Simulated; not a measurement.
A plane-wave DFT run (scalar-relativistic PAW potentials unless the input names others): input and command.

```yaml
crystal:
  lattice:
    - [2.9305, -2.9305, 0.0]
    - [2.9305, 0.0, -2.9305]
    - [6.8378333333, 5.861, 4.8841666667]
  atoms:
    - { symbol: In, position: [0.6666666667, 0.6249888889, 0.1250333333] }
    - { symbol: In, position: [0.0, -0.2639, 0.7917] }
    - { symbol: In, position: [0.3333333333, 0.1805444444, 0.4583666667] }
    - { symbol: P, position: [0.6666666667, 0.3749888889, 0.8750333333] }
    - { symbol: P, position: [1.0, 0.8194333333, 0.5417] }
    - { symbol: P, position: [0.3333333333, 0.2638777778, 0.2083666667] }
basis:
  ecutwfc: 420
kpoints:
  mp_grid: { grid: [8, 8, 3] }
hamiltonian:
  xc: pbe
scf:
  occupations: { method: gaussian, width: 0.05 }
  mixing: { algorithm: anderson, beta: 1.5, ndim: 1, preconditioner: none }
  max_iter: 75
output:
  forces: true
  eigenvalues: true
  stress: true
```

```bash
dft run input.yaml --threads 2 --pin off --max-ram 5120MiB --backend cpu --events-out ev --progress --plain --runs-dir out
```

**Question.** What is wrong with this input?

**Answer.** The program refuses it, because of mixing far too strong (scf.mixing: not typed → {"algorithm": "anderson", "beta": 1.5, "ndim": 1, "preconditioner": "none"}). Without that key it is accepted.

Abridged log:
```
Error: invalid value for `scf.mixing.beta`: must be finite and in (0, 1]; got 1.5
```